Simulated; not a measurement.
## How the functional moves the response of KI (Fm-3m) (LDA, PBEsol and r²SCAN)

```
CELL_PARAMETERS angstrom
0.00000 3.41148 3.41148
3.41148 0.00000 3.41148
3.41148 3.41148 0.00000
ATOMIC_POSITIONS crystal
K 0.00000 0.00000 0.00000
I 0.50000 0.50000 0.50000
```

This cell (39.70 Å³ an atom) was relaxed by PAW under LDA, and each functional gets its own cell relaxed so. Quantity: harmonic phonons by finite displacements (no LO-TO term; negative means unstable), on a 2×2×2 q mesh.

Runs: (1) LDA, all-electron LAPW, scalar-relativistic; k mesh 6×6×6, fixed occupations, basis error target 0.5 meV/atom. (2) PBEsol, all-electron LAPW, scalar-relativistic; k mesh 6×6×6, fixed occupations, basis error target 1 meV/atom. (3) r²SCAN, all-electron LAPW, scalar-relativistic; k mesh 6×6×6, fixed occupations, basis error target 1 meV/atom.

Under LDA: highest mode = 139 cm⁻¹, lowest at L = 58.5 cm⁻¹, lowest at X = 27.8 cm⁻¹, highest at Γ = 114 cm⁻¹.

Q: Which way does PBEsol move the volume, and by how much?

A: a = 7.005 Å, 42.97 Å³ an atom: 8.2 % larger.

Q: What does PBEsol give for these quantities?

A: 

```tsv
quantity	LDA	PBEsol	change
highest mode	139 cm⁻¹	128 cm⁻¹	-8 %
lowest at L	58.5 cm⁻¹	51.1 cm⁻¹	-13 %
lowest at X	27.8 cm⁻¹	28.2 cm⁻¹	+2 %
highest at Γ	114 cm⁻¹	99.3 cm⁻¹	-13 %
```

Q: Which way does r²SCAN move the volume, and by how much?

A: a = 7.092 Å, 44.59 Å³ an atom: 12.3 % larger.

Q: What does r²SCAN give for these quantities?

A: 

```
    quantity        LDA     r²SCAN  change
highest mode   139 cm⁻¹   129 cm⁻¹    -7 %
 lowest at L  58.5 cm⁻¹  52.5 cm⁻¹   -10 %
 lowest at X  27.8 cm⁻¹  30.8 cm⁻¹   +11 %
highest at Γ   114 cm⁻¹   101 cm⁻¹   -12 %
```

Wall times, where recorded: r2SCAN phonon run, 37 s on 2 threads of AMD EPYC 9R45 (Zen 5); LDA phonon run, 47 s on 2 threads of Intel Xeon Platinum 8559C (Emerald Rapids); PBEsol phonon run, 60 s on 2 threads of Arm Neoverse V2. Launch command of the longest: `dft run input.yaml --threads 2 --pin off --max-ram 6144MiB --backend cpu --events-out ev --progress --plain --runs-dir out`. Each time covers all that its run computed. The hosts were shared, so the times are rough. The program was a development build.
